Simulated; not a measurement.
# 1 layer of MoSe2: gaps at several levels of theory, part 2 of 3

Take 1 layer of MoSe2 out of the relaxed bulk and relax. Aim: the gap, band edges and levels at named points of 1 layer of MoSe2.

DFT PBE+D3(BJ), scalar-relativistic, plane waves, PAW. Steps at another level of theory say so in their titles or inputs.

## 8. Relaxing again with PBE

File input.yaml:

```yaml
crystal:
  lattice:
    - [3.2824572724, 0.0, 0.0]
    - [-1.6412286362, 2.8426913848, 0.0]
    - [0.0, 0.0, 32.695965765]
  atoms:
    - { symbol: Se, position: [0.3333333333, 0.6666666667, 0.4487723101] }
    - { symbol: Mo, position: [0.6666666667, 0.3333333333, 0.5] }
    - { symbol: Se, position: [0.3333333333, 0.6666666667, 0.5512276899] }
  periodic: [true, true, false]
basis:
  ecutwfc: 420
kpoints:
  mp_grid: { grid: [9, 9, 1] }
hamiltonian:
  xc: pbe
scf:
  occupations: { method: gaussian, width: 0.02 }
output:
  forces: true
  stress: true
  eigenvalues: true
relax:
  adjacent_minimum: "off"
  f_tol: 0.005
  max_steps: 50
  cell: { stress_2d_tol: 0.02 }
```

Started as:

```sh
$ dft run input.yaml --threads 2 --pin off --max-ram 5120MiB --backend cpu --events-out ev --progress --plain --runs-dir out
```

Standard output:

```text
Warning: RAYON_NUM_THREADS=2 ignored (pool sized by the plan → 2); use --threads N
Engine: dft, aarch64-unknown-linux-gnu
Pseudopotentials: kind: paw
Pseudopotential: Se, paw, valence charge 16, recommended cutoff 420 eV (normal), Se.paw
Pseudopotential: Mo, paw, valence charge 14, recommended cutoff 420 eV (normal), Mo.paw
Functional definition: PBE
  parameter kappa = 0.804
  parameter beta = 0.06672455060314922
  exchange = pbe_x(kappa = kappa, mu = beta*pi^2/3)
  correlation = pbe_c(beta = beta)
Crystal: 3 atoms, lattice volume = 305.086 Å³
Basis set: ecut = 420 eV, 6073 PW (Γ), exchange–correlation on 48×48×450 points (8 copies of the dense FFT grid, shifted against one another)
Bands: 28, of which v1, the nominal top of the filled ones, is band 23 counted from 1 (22 counted from 0)
Symmetry: 12 space group operations
Space group: P-6m2 (ITA 187), of the structure as read, at distance tolerance 6.7e-5 Å
k-points: 12 of 81 (time reversal used)
Non-local potential: Se, projectors of the file, l = 0: 2, l = 1: 2, l = 2: 3, l = 3: 1
Non-local potential: Mo, projectors of the file, l = 0: 3, l = 1: 2, l = 2: 2, l = 3: 1
PAW form: soft (Blöchl's): semilocal exchange-correlation on the pseudo side does not see the compensation charge
PAW one-centre angular grid: Se, 590 points (default); XC on 64 Gauss nodes
PAW one-centre angular grid: Mo, 590 points (default); XC on 64 Gauss nodes
Initial density: superposition of atomic densities (neutral atoms: chi_scale 0, normalization atom), corrected by the library's trained network
Initial wavefunctions: pseudopotential atomic-orbital guess
Functional: x = pbe(κ = 0.804, μ = 0.2195149727645171), c = pbe(β = 0.06672455060314922)
SCF iter   1: F=—  HF=-15896.212124 eV  |F-HF|=—  |Δ(HF+E_count)|=         —  Δρ=2.22e-3  dr2=4.55e-3  ethr=1.77e-3  ⟨swp⟩=14.8  Hψ=2273  notcnv=0
preconditioner: auto → Resta (q_TF=auto, 1.990 Å⁻¹)  ε∞=2.2  [insulator: Δε(μ)=1.566 eV  Ē_g=8.389 eV  σ=0.020 eV  W_gap=1.00  n_scr=20 (ndim 8)  ℏωp=9.0 eV  f_vac=0.781  D(μ)=0.00/eV (n_scr^D=0)  ε∞_Penn≈2.2  vacuum switching on, ρ_ref=5.1e-3 e/Å³]
SCF iter   2: F=—  HF=-15896.213254 eV  |F-HF|=—  |Δ(HF+E_count)|=   1.13e-3  Δρ=1.25e-3  dr2=2.34e-3  ethr=9.90e-6  ⟨swp⟩=4.1  Hψ=1039  notcnv=0  defer=12
SCF iter   3: F=—  HF=-15896.215519 eV  |F-HF|=—  |Δ(HF+E_count)|=   2.27e-3  Δρ=8.51e-4  dr2=4.26e-3  ethr=5.09e-6  ⟨swp⟩=3.0  Hψ=554  notcnv=0  defer=12
SCF iter   4: F=—  HF=-15896.215567 eV  |F-HF|=—  |Δ(HF+E_count)|=   4.82e-5  Δρ=8.90e-5  dr2=4.55e-5  ethr=5.09e-6  ⟨swp⟩=2.9  Hψ=516  notcnv=0  defer=12
SCF iter   5: F=—  HF=-15896.215423 eV  |F-HF|=—  |Δ(HF+E_count)|=   1.44e-4  Δρ=2.73e-5  dr2=1.43e-6  ethr=9.90e-8  ⟨swp⟩=3.4  Hψ=606  notcnv=0  defer=12
SCF iter   6: F=—  HF=-15896.215425 eV  |F-HF|=—  |Δ(HF+E_count)|=   1.58e-6  Δρ=5.99e-6  dr2=1.13e-7  ethr=3.10e-9  ⟨swp⟩=3.3  Hψ=712  notcnv=0  defer=12
SCF iter   7: F=-15896.215425 eV  HF=-15896.215425 eV  |F-HF|=5.18e-8  |Δ(HF+E_count)|=   1.67e-7  Δρ=1.71e-6  dr2=6.30e-9  ethr=2.17e-10  ⟨swp⟩=17.3  Hψ=1950  notcnv=0
SCF 1 converged in 7 iterations: F = -15896.215425 eV  dr2 = 6.30e-9
relax step   1: F+E_penalty+E_count = -15896.21542512 eV  Δ(F+E_penalty+E_count) = +0.000e0 eV  max|allowed force component| = 1.171e-1 eV/Å  Δτ_max = 0.0000 Å  P = +1.823 N/m  Ω = 305.086 Å³  fix = [c, alpha, beta]  reactions: c +0.000 N/m  (7 SCF iters, dr2 threshold 1.00e-7 eV, accepted)
Crystal: 3 atoms, lattice volume = 314.123 Å³
Basis set: ecut = 420 eV, 6205 PW (Γ), exchange–correlation on 48×48×450 points (8 copies of the dense FFT grid, shifted against one another)
Initial density: handed on by an earlier stage of this run
Initial wavefunctions: those handed on with the density
iter 1 solved again at ethr=1.38e-5 eV; its pass at ethr=3.10e-3 eV (dr2=6.36e-3 eV) is discarded
SCF iter   1: F=—  HF=-15896.226874 eV  |F-HF|=—  |Δ(HF+E_count)|=         —  Δρ=7.36e-4  dr2=6.62e-3  ethr=1.38e-5  ⟨swp⟩=3.1  Hψ=2409  notcnv=0
preconditioner: auto → Resta (q_TF=auto, 1.981 Å⁻¹)  ε∞=2.2  [insulator: Δε(μ)=1.413 eV  Ē_g=8.251 eV  σ=0.020 eV  W_gap=1.00  n_scr=20 (ndim 8)  ℏωp=8.9 eV  f_vac=0.782  D(μ)=0.00/eV (n_scr^D=0)  ε∞_Penn≈2.2  vacuum switching on, ρ_ref=4.9e-3 e/Å³]
SCF iter   2: F=—  HF=-15896.226432 eV  |F-HF|=—  |Δ(HF+E_count)|=   4.42e-4  Δρ=8.81e-4  dr2=5.81e-3  ethr=1.38e-5  ⟨swp⟩=2.8  Hψ=517  notcnv=0
SCF iter   3: F=—  HF=-15896.225832 eV  |F-HF|=—  |Δ(HF+E_count)|=   6.00e-4  Δρ=3.27e-4  dr2=9.11e-4  ethr=1.26e-5  ⟨swp⟩=2.3  Hψ=496  notcnv=0
SCF iter   4: F=—  HF=-15896.225744 eV  |F-HF|=—  |Δ(HF+E_count)|=   8.79e-5  Δρ=1.39e-4  dr2=7.19e-5  ethr=1.98e-6  ⟨swp⟩=2.8  Hψ=487  notcnv=0
SCF iter   5: F=—  HF=-15896.225596 eV  |F-HF|=—  |Δ(HF+E_count)|=   1.48e-4  Δρ=2.07e-5  dr2=1.86e-6  ethr=1.56e-7  ⟨swp⟩=3.2  Hψ=606  notcnv=0
iter 6 did not close the SCF: its close was put off until two iterations running show no level that it waits for move by more than its bar (scf_convergence_deferred on its scf_iter line)
SCF iter   6: F=-15896.225597 eV  HF=-15896.225597 eV  |F-HF|=5.62e-9  |Δ(HF+E_count)|=   9.29e-7  Δρ=4.92e-6  dr2=7.43e-8  ethr=6.52e-10  ⟨swp⟩=12.9  Hψ=1961  notcnv=0
SCF iter   7: F=-15896.225597 eV  HF=-15896.225597 eV  |F-HF|=6.16e-9  |Δ(HF+E_count)|=   4.49e-8  Δρ=8.95e-7  dr2=2.31e-9  ethr=1.61e-10  ⟨swp⟩=3.8  Hψ=1374  notcnv=0
SCF 2 converged in 7 iterations: F = -15896.225597 eV  dr2 = 2.31e-9
relax step   2: F+E_penalty+E_count = -15896.22559669 eV  Δ(F+E_penalty+E_count) = -1.017e-2 eV  max|allowed force component| = 3.255e-4 eV/Å  Δτ_max = 0.0098 Å  P = -0.431 N/m  Ω = 314.123 Å³  energy of the carried Pulay correction = -2.360e-4 eV  fix = [c, alpha, beta]  reactions: c -0.000 N/m  (7 SCF iters, dr2 threshold 3.00e-7 eV, accepted)
Crystal: 3 atoms, lattice volume = 312.068 Å³
Basis set: ecut = 420 eV, 6181 PW (Γ), exchange–correlation on 48×48×450 points (8 copies of the dense FFT grid, shifted against one another)
iter 1 solved again at ethr=5.40e-7 eV; its pass at ethr=3.10e-3 eV (dr2=2.48e-4 eV) is discarded
SCF iter   1: F=—  HF=-15896.226554 eV  |F-HF|=—  |Δ(HF+E_count)|=         —  Δρ=2.05e-4  dr2=2.61e-4  ethr=5.40e-7  ⟨swp⟩=4.0  Hψ=2309  notcnv=0
preconditioner: auto → Resta (q_TF=auto, 1.983 Å⁻¹)  ε∞=2.2  [insulator: Δε(μ)=1.453 eV  Ē_g=8.280 eV  σ=0.020 eV  W_gap=1.00  n_scr=20 (ndim 8)  ℏωp=8.9 eV  f_vac=0.782  D(μ)=0.00/eV (n_scr^D=0)  ε∞_Penn≈2.2  vacuum switching on, ρ_ref=5.0e-3 e/Å³]
SCF iter   2: F=—  HF=-15896.226461 eV  |F-HF|=—  |Δ(HF+E_count)|=   9.38e-5  Δρ=1.27e-4  dr2=7.14e-5  ethr=5.40e-7  ⟨swp⟩=2.8  Hψ=478  notcnv=0
SCF iter   3: F=—  HF=-15896.226469 eV  |F-HF|=—  |Δ(HF+E_count)|=   8.52e-6  Δρ=1.21e-4  dr2=1.35e-4  ethr=1.55e-7  ⟨swp⟩=3.0  Hψ=539  notcnv=0
SCF iter   4: F=—  HF=-15896.226453 eV  |F-HF|=—  |Δ(HF+E_count)|=   1.59e-5  Δρ=3.44e-5  dr2=3.05e-6  ethr=1.55e-7  ⟨swp⟩=2.7  Hψ=434  notcnv=0
iter 5 did not close the SCF: its close was put off until two iterations running show no level that it waits for move by more than its bar (scf_convergence_deferred on its scf_iter line)
SCF iter   5: F=-15896.226453 eV  HF=-15896.226453 eV  |F-HF|=4.80e-8  |Δ(HF+E_count)|=   3.24e-7  Δρ=4.67e-6  dr2=3.95e-8  ethr=5.67e-10  ⟨swp⟩=9.3  Hψ=2102  notcnv=0
SCF iter   6: F=-15896.226453 eV  HF=-15896.226453 eV  |F-HF|=1.18e-8  |Δ(HF+E_count)|=   4.39e-8  Δρ=1.27e-6  dr2=5.18e-9  ethr=8.58e-11  ⟨swp⟩=4.0  Hψ=1361  notcnv=0
SCF 3 converged in 6 iterations: F = -15896.226453 eV  dr2 = 5.18e-9
relax step   3: F+E_penalty+E_count = -15896.22645349 eV  Δ(F+E_penalty+E_count) = -8.568e-4 eV  max|allowed force component| = 2.527e-2 eV/Å  Δτ_max = 0.0054 Å  P = -0.045 N/m  Ω = 312.068 Å³  energy of the carried Pulay correction = -1.829e-4 eV  fix = [c, alpha, beta]  reactions: c -0.000 N/m  (6 SCF iters, dr2 threshold 2.61e-7 eV, accepted)
Crystal: 3 atoms, lattice volume = 312.028 Å³
iter 1 solved again at ethr=8.98e-8 eV; its pass at ethr=3.10e-3 eV (dr2=4.13e-5 eV) is discarded
SCF iter   1: F=—  HF=-15896.226636 eV  |F-HF|=—  |Δ(HF+E_count)|=         —  Δρ=8.74e-5  dr2=3.94e-5  ethr=8.98e-8  ⟨swp⟩=3.0  Hψ=1873  notcnv=0
preconditioner: auto → Resta (q_TF=auto, 1.983 Å⁻¹)  ε∞=2.2  [insulator: Δε(μ)=1.447 eV  Ē_g=8.285 eV  σ=0.020 eV  W_gap=1.00  n_scr=20 (ndim 8)  ℏωp=8.9 eV  f_vac=0.782  D(μ)=0.00/eV (n_scr^D=0)  ε∞_Penn≈2.2  vacuum switching on, ρ_ref=5.0e-3 e/Å³]
SCF iter   2: F=—  HF=-15896.226488 eV  |F-HF|=—  |Δ(HF+E_count)|=   1.49e-4  Δρ=8.63e-5  dr2=6.40e-5  ethr=8.57e-8  ⟨swp⟩=3.0  Hψ=540  notcnv=0
SCF iter   3: F=—  HF=-15896.226480 eV  |F-HF|=—  |Δ(HF+E_count)|=   7.43e-6  Δρ=2.83e-5  dr2=3.88e-6  ethr=8.57e-8  ⟨swp⟩=2.9  Hψ=504  notcnv=0
SCF iter   4: F=—  HF=-15896.226480 eV  |F-HF|=—  |Δ(HF+E_count)|=   4.02e-7  Δρ=6.15e-6  dr2=7.93e-8  ethr=8.44e-9  ⟨swp⟩=3.2  Hψ=521  notcnv=0
SCF iter   5: F=-15896.226480 eV  HF=-15896.226480 eV  |F-HF|=9.30e-9  |Δ(HF+E_count)|=   1.60e-8  Δρ=1.73e-6  dr2=1.31e-8  ethr=8.68e-11  ⟨swp⟩=10.5  Hψ=1845  notcnv=0
SCF 4 converged in 5 iterations: F = -15896.226480 eV  dr2 = 1.31e-8
relax step   4: F+E_penalty+E_count = -15896.22648004 eV  Δ(F+E_penalty+E_count) = -2.655e-5 eV  max|allowed force component| = 1.487e-2 eV/Å  Δτ_max = 0.0024 Å  P = +0.041 N/m  Ω = 312.028 Å³  energy of the carried Pulay correction = -1.819e-4 eV  fix = [c, alpha, beta]  reactions: c +0.000 N/m  (5 SCF iters, dr2 threshold 3.99e-8 eV, accepted)
Crystal: 3 atoms, lattice volume = 312.086 Å³
iter 1 solved again at ethr=1.25e-8 eV; its pass at ethr=3.10e-3 eV (dr2=5.77e-6 eV) is discarded
SCF iter   1: F=—  HF=-15896.226535 eV  |F-HF|=—  |Δ(HF+E_count)|=         —  Δρ=3.01e-5  dr2=5.52e-6  ethr=1.25e-8  ⟨swp⟩=3.2  Hψ=1957  notcnv=0
preconditioner: auto → Resta (q_TF=auto, 1.983 Å⁻¹)  ε∞=2.2  [insulator: Δε(μ)=1.449 eV  Ē_g=8.282 eV  σ=0.020 eV  W_gap=1.00  n_scr=20 (ndim 8)  ℏωp=8.9 eV  f_vac=0.782  D(μ)=0.00/eV (n_scr^D=0)  ε∞_Penn≈2.2  vacuum switching on, ρ_ref=5.0e-3 e/Å³]
SCF iter   2: F=—  HF=-15896.226494 eV  |F-HF|=—  |Δ(HF+E_count)|=   4.06e-5  Δρ=3.21e-5  dr2=9.06e-6  ethr=1.20e-8  ⟨swp⟩=2.6  Hψ=445  notcnv=0
SCF iter   3: F=—  HF=-15896.226493 eV  |F-HF|=—  |Δ(HF+E_count)|=   1.10e-6  Δρ=8.78e-6  dr2=3.43e-7  ethr=1.20e-8  ⟨swp⟩=2.7  Hψ=461  notcnv=0
SCF iter   4: F=-15896.226493 eV  HF=-15896.226493 eV  |F-HF|=6.20e-9  |Δ(HF+E_count)|=   2.11e-8  Δρ=1.74e-6  dr2=5.99e-9  ethr=3.00e-11  ⟨swp⟩=7.7  Hψ=2018  notcnv=0
SCF 5 converged in 4 iterations: F = -15896.226493 eV  dr2 = 5.99e-9
relax step   5: F+E_penalty+E_count = -15896.22649302 eV  Δ(F+E_penalty+E_count) = -1.299e-5 eV  max|allowed force component| = 1.765e-5 eV/Å  Δτ_max = 0.0008 Å  P = -0.000 N/m  Ω = 312.086 Å³  energy of the carried Pulay correction = -1.834e-4 eV  fix = [c, alpha, beta]  reactions: c -0.000 N/m  (4 SCF iters, dr2 threshold 1.38e-8 eV, accepted)
Initial wavefunctions: pseudopotential atomic-orbital guess (no wavefunctions were taken with the density)
iter 1 solved again at ethr=2.11e-7 eV; its pass at ethr=3.10e-3 eV (dr2=9.71e-5 eV) is discarded
SCF iter   1: F=—  HF=-15896.218817 eV  |F-HF|=—  |Δ(HF+E_count)|=         —  Δρ=2.74e-4  dr2=5.57e-6  ethr=2.11e-7  ⟨swp⟩=6.1  Hψ=3665  notcnv=0
preconditioner: auto → Resta (q_TF=auto, 1.983 Å⁻¹)  ε∞=2.2  [insulator: Δε(μ)=1.448 eV  Ē_g=8.271 eV  σ=0.020 eV  W_gap=1.00  n_scr=20 (ndim 8)  ℏωp=8.9 eV  f_vac=0.782  D(μ)=0.00/eV (n_scr^D=0)  ε∞_Penn≈2.2  vacuum switching on, ρ_ref=5.0e-3 e/Å³]
SCF iter   2: F=—  HF=-15896.223844 eV  |F-HF|=—  |Δ(HF+E_count)|=   5.03e-3  Δρ=1.38e-4  dr2=1.29e-6  ethr=1.21e-8  ⟨swp⟩=4.1  Hψ=722  notcnv=0
SCF iter   3: F=—  HF=-15896.226559 eV  |F-HF|=—  |Δ(HF+E_count)|=   2.72e-3  Δρ=1.63e-5  dr2=3.15e-7  ethr=2.79e-9  ⟨swp⟩=4.2  Hψ=735  notcnv=0
SCF iter   4: F=—  HF=-15896.226649 eV  |F-HF|=—  |Δ(HF+E_count)|=   8.93e-5  Δρ=1.05e-5  dr2=9.27e-7  ethr=6.84e-10  ⟨swp⟩=3.2  Hψ=582  notcnv=0  recentre
SCF iter   5: F=—  HF=-15896.226666 eV  |F-HF|=—  |Δ(HF+E_count)|=   1.71e-5  Δρ=1.13e-6  dr2=3.58e-9  ethr=6.84e-10  ⟨swp⟩=2.6  Hψ=460  notcnv=0
SCF iter   6: F=—  HF=-15896.226667 eV  |F-HF|=—  |Δ(HF+E_count)|=   1.07e-6  Δρ=3.98e-7  dr2=4.52e-10  ethr=7.79e-12  ⟨swp⟩=3.3  Hψ=712  notcnv=0
SCF iter   7: F=—  HF=-15896.226667 eV  |F-HF|=—  |Δ(HF+E_count)|=   7.94e-8  Δρ=9.99e-8  dr2=3.73e-11  ethr=1.00e-12  ⟨swp⟩=3.2  Hψ=636  notcnv=0
SCF iter   8: F=-15896.226667 eV  HF=-15896.226667 eV  |F-HF|=5.80e-10  |Δ(HF+E_count)|=   4.67e-9  Δρ=2.40e-8  dr2=1.14e-12  ethr=1.00e-12  ⟨swp⟩=10.8  Hψ=2284  notcnv=0
SCF 6 converged in 8 iterations: F = -15896.226667 eV  dr2 = 1.14e-12
relax step   6: F+E_penalty+E_count = -15896.22666709 eV  Δ(F+E_penalty+E_count) = -1.741e-4 eV  max|allowed force component| = 7.929e-5 eV/Å  Δτ_max = 0.0000 Å  P = -0.001 N/m  Ω = 312.086 Å³  fix = [c, alpha, beta]  reactions: c -0.000 N/m  stress off target by 1.18e-3 N/m on what of the cell is left free  SCF on the basis re-selected at this cell (its energy is not comparable with the rows above)  (8 SCF iters)
basis re-selected at this cell: Δ(F+E_penalty+E_count) = -1.741e-4 eV, ΔP = -0.001 N/m vs the last step (what re-selecting the basis moved, of the pressure what is left beyond the Pulay correction that the steps carried, after the strain that the cell walked since its last selection, with what the two solves' SCF thresholds leave and, on support functions, any second-order correction that the steps lacked; it is no measure of the basis error at this ecutwfc). This SCF's stress stands 1.18e-3 N/m from its target on what of the cell is left free (relax.cell.stress_2d_tol is 2.00e-2 N/m) and its largest allowed force component is 7.93e-5 eV/Å (relax.f_tol is 5.00e-3 eV/Å): within both
SCF converged after 8 iterations
Free energy (F): -15896.226667 eV
Harris-Foulkes:  -15896.226667 eV  (|F-HF|=5.80e-10)
Internal energy: -15896.226667 eV  (E = F + TS)
E sigma→0 (E₀):  -15896.226667 eV
Fermi energy:    -4.595464 eV
--- Per-component energies (eV) ---
  E_band       = -1611.336707
  E_kinetic    = 678.046723
  E_local      = -135470.493125  (includes V_loc(G=0)·N_el)
  E_nonlocal   = -1047.948410
  E_hartree    = 67180.681550
  E_xc         = -392.171615
  E_vxc        = -425.729002  (∫ρ·V_xc dr)
  E_paw        = -7024.175921  (= ΣΔE_a)
  E_vpaw       = 293.424997  (= ΣTr[D̂ρ^β])
  E_aug_tail   = -0.001127  (compensation charges beyond the density's cutoff)
  E_ewald      = 60179.835259
  E_smearing   = -0.000000  (= −TS)
  E_closure    = -0.000000  (closes the sum)
  Σ components = -15896.226667   (vs F -15896.226667, Δ=0.00e0)
--- Forces (eV/Å), atoms counted from 1 ---
  atom   1  Se     0.00000000    -0.00000000     0.00007929
  atom   2  Mo     0.00000000     0.00000000     0.00000000
  atom   3  Se     0.00000000    -0.00000000    -0.00007929
  max |Σ_I F_I| component: 2.31e-17 eV/Å
--- 2D stress c σ (N/m, compression-positive) ---
       -0.001182      -0.000000       0.000000
        0.000000      -0.001182       0.000000
        0.000000       0.000000       0.000000
  P = ½ c Tr σ = -0.0012 N/m
--- Band table (eV; the first three rows and the last of 12) ---
  k-point 0: bands = ["-66.1598", "-52.6904", "-52.6904", "-52.6901", "-52.6901", "-52.6494", "-52.6494", "-52.6484", "-52.6484", "-52.6335", "-52.6314", "-40.2991", "-40.1358", "-40.1358", "-19.4794", "-18.4842", "-10.6841", "-7.4469", "-7.4469", "-7.1383", "-6.4731", "-6.4731", "-5.5717", "-2.4935", "-2.4935", "-2.2594", "-2.2594", "-0.6730"]
  k-point 1: bands = ["-66.1574", "-52.6903", "-52.6901", "-52.6899", "-52.6896", "-52.6494", "-52.6494", "-52.6487", "-52.6485", "-52.6333", "-52.6312", "-40.2929", "-40.1643", "-40.1423", "-19.3173", "-18.3952", "-10.4848", "-7.8618", "-7.6062", "-7.2837", "-6.7327", "-6.2838", "-5.6359", "-2.8885", "-2.8868", "-2.4990", "-2.2545", "-0.3181"]
  k-point 2: bands = ["-66.1512", "-52.6902", "-52.6901", "-52.6887", "-52.6885", "-52.6496", "-52.6495", "-52.6493", "-52.6486", "-52.6327", "-52.6306", "-40.2773", "-40.2360", "-40.1587", "-18.8725", "-18.1524", "-10.0301", "-8.7499", "-8.4070", "-7.2688", "-6.8548", "-6.5328", "-5.9791", "-3.4646", "-2.9806", "-2.9249", "-1.8086", "0.3124"]
  k-point 11: bands = ["-66.1363", "-52.6885", "-52.6878", "-52.6877", "-52.6876", "-52.6508", "-52.6501", "-52.6495", "-52.6490", "-52.6315", "-52.6292", "-40.3175", "-40.2869", "-40.2395", "-17.5130", "-17.4056", "-10.2900", "-9.7907", "-9.2461", "-8.7034", "-8.2299", "-7.4253", "-5.3197", "-3.8712", "-2.7351", "-2.2781", "-0.9948", "1.2165"]
--- Relaxed structure (5 steps of the walk, 5 accepted, 1 SCFs on fresh bases) ---
  F+E_penalty+E_count = -15896.22666709 eV   max|allowed force component| = 7.929e-5 eV/Å   (the final SCF, on the basis selected at the relaxed cell)
  cell:  # Å, volume = 312.0862 Å³
    - [3.319898824468667, -4.006704316256813e-33, 0.0]
    - [-1.6599494122343335, 2.8751167199839607, 0.0]
    - [0.0, 0.0, 32.695965765]
  atoms:
    - { symbol: Se, position: [0.3333333333333333, 0.6666666666666666, 0.4489568757429717] }
    - { symbol: Mo, position: [0.6666666666666666, 0.3333333333333333, 0.5] }
    - { symbol: Se, position: [0.3333333333333333, 0.6666666666666666, 0.5510431242570284] }
```

It took 34 s on 2 threads of Arm Neoverse V1, shared host; peak memory 0.53 GiB.

Relaxation path:

```
step  energy from step 1 (eV/cell)  largest force component (eV/Å)  pressure (GPa)  volume (Å³)
   1                        0.0000                          0.1171             n/a       305.09
   2                       -0.0102                          0.0003             n/a       314.12
   3                       -0.0110                          0.0253             n/a       312.07
   4                       -0.0111                          0.0149             n/a       312.03
   5                       -0.0111                          0.0000             n/a       312.09
   6                       -0.0112                          0.0001             n/a       312.09
```

Step 1 is the start. Step 6 repeats the geometry before it on a plane-wave basis chosen anew for that cell, so its energy need not be comparable with the rows above.

|  | before | after | change |
| --- | --- | --- | --- |
| a (Å) | 3.282 | 3.320 | +1.1 % |
| b (Å) | 3.282 | 3.320 | +1.1 % |
| shortest distance (Å) | 2.529 | 2.541 | +0.5 % |
| space group (0.01 Å) | P-6m2 | P-6m2 | same |

Forces and stress were held to the start's 12 operations: a distortion of lower symmetry was not tested.

[end of part 2 of 3]
